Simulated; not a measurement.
(111) slab cut from the bulk of NbAs₂, C2/m (No. 12); the slab's formula is NbAs2:

```
CELL_PARAMETERS angstrom
5.01619 0.00000 0.00000
2.47347 8.21115 0.00000
0.00000 0.00000 26.62080
ATOMIC_POSITIONS crystal
As 0.56903 0.78903 0.28173
Nb 0.98008 0.50850 0.28401
As 0.14966 0.17676 0.29763
As 0.53713 0.38520 0.30003
Nb 0.70671 0.05346 0.31366
As 0.11775 0.77293 0.31593
As 0.90625 0.57396 0.38232
Nb 0.31730 0.29343 0.38459
As 0.48687 0.96169 0.39822
As 0.87434 0.17013 0.40062
Nb 0.04392 0.83839 0.41424
As 0.45497 0.55786 0.41652
As 0.24346 0.35888 0.48290
Nb 0.65451 0.07835 0.48518
As 0.82408 0.74661 0.49880
As 0.21156 0.95505 0.50120
Nb 0.38113 0.62331 0.51482
As 0.79218 0.34278 0.51710
As 0.58067 0.14381 0.58348
Nb 0.99172 0.86328 0.58576
As 0.16129 0.53154 0.59938
As 0.54877 0.73998 0.60178
Nb 0.71834 0.40824 0.61541
As 0.12939 0.12771 0.61768
As 0.91788 0.92873 0.68407
Nb 0.32893 0.64820 0.68634
As 0.49851 0.31646 0.69997
As 0.88598 0.52490 0.70237
Nb 0.05556 0.19316 0.71599
As 0.46660 0.91263 0.71827
```

Method: DFT PBE, scalar-relativistic, plane waves, PAW. Cutoff 420 eV; k points 7×5×1 on the computed 30-atom cell (Γ-centred); Gaussian smearing, width 0.10 eV; no spin polarisation. The cell repeats along c with a dipole correction in the vacuum.

(1) What forces act on the atoms?

Results:

(1)
```tsv
atom	Fx (eV/Å)	Fy (eV/Å)	Fz (eV/Å)
As1	0.597	-0.169	-0.339
Nb2	-0.390	-0.084	1.469
As3	-0.074	0.296	-0.240
As4	0.040	0.309	-0.269
Nb5	-0.355	-0.115	0.626
As6	0.062	0.019	-0.462
As7	-0.038	-0.090	-0.418
Nb8	0.134	-0.296	0.078
As9	0.114	0.070	-0.141
As10	-0.013	-0.013	-0.243
Nb11	-0.003	-0.027	0.115
As12	-0.005	-0.017	-0.090
As13	-0.009	0.078	-0.013
Nb14	0.047	-0.091	-0.046
As15	-0.001	0.017	0.006
As16	0.001	-0.017	-0.006
Nb17	-0.047	0.091	0.046
As18	0.009	-0.078	0.013
As19	0.005	0.017	0.090
Nb20	0.003	0.027	-0.115
As21	0.013	0.013	0.243
As22	-0.114	-0.070	0.141
Nb23	-0.134	0.296	-0.078
As24	0.038	0.090	0.418
As25	-0.062	-0.019	0.462
Nb26	0.355	0.115	-0.626
As27	-0.040	-0.309	0.269
As28	0.074	-0.296	0.240
Nb29	0.390	0.084	-1.469
As30	-0.597	0.169	0.339
```

Cost: 1 run of about 19 core-minutes, on Arm Neoverse V2 (shared hosts).